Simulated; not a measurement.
**BiPt (P6_3/mmc) under several functionals**

Plane-wave DFT with scalar-relativistic PAW potentials. The same structure was relaxed (cell and atoms, symmetry kept) in separate runs at each level. No spin polarisation.

| level | cutoff (eV) | k mesh | V (Å³/atom) | a (Å) | c (Å) | B0 (GPa) |
| --- | --- | --- | --- | --- | --- | --- |
| LDA | 420 | 12×12×8 | 22.120 | 4.328 | 5.453 | – |
| PBEsol | 420 | 12×12×8 | 22.605 | 4.362 | 5.488 | 123 |
| PBE+D3(BJ) | 420 | 12×12×8 | 22.769 | 4.365 | 5.518 | – |
| PBE | 420 | 12×12×8 | 23.656 | 4.428 | 5.572 | – |

**Question.** Where does r2SCAN (500 eV, k mesh 12×12×8) fall?

**Answer.** V (Å³/atom) 23.007, a (Å) 4.380, c (Å) 5.539, B0 (GPa) 119. Its volume is between those of PBE+D3(BJ) and PBE. The usual order of volumes, LDA < PBEsol < PBE, holds here (22.120, 22.605, 23.656 Å³/atom). As a rule LDA overbinds; PBEsol, built on the gradient expansion of slowly varying densities, lies between LDA and PBE; PBE's stronger gradient term for exchange weakens bonds. Adding D3 to PBE changes the volume by -3.7 %; the term is attractive, so it pulls cells in. In metals the pairwise form ignores screening by the conduction electrons, so it can pull in too far. r2SCAN lies 2.7 % under PBE in volume. B0 goes from 122.5 to 118.8 GPa as the volume grows by 1.8 %; on one curve with B' = 5.0 the volume alone, B ∝ V^(−B'), would give 112.1 GPa, and the rest of the difference is the functional's own stiffness.

Spin–orbit coupling is left out, which can shift energies with elements as heavy as these.

Cost: 16 of the runs behind this (inputs of 4 atoms) needed 37 s to 3.7 min of wall time each (median 2.1 min), on one thread of various Arm Neoverse and Intel Xeon processors. Of these: PBE cell relaxation, 37 s; PBE+D3(BJ) cell relaxation, 42 s; PBEsol cell relaxation, 2 min; r2SCAN cell relaxation, 3.7 min. The times give a sense of scale, and aren't a controlled comparison. The hosts were shared, so the times are rough. The program was a development build.
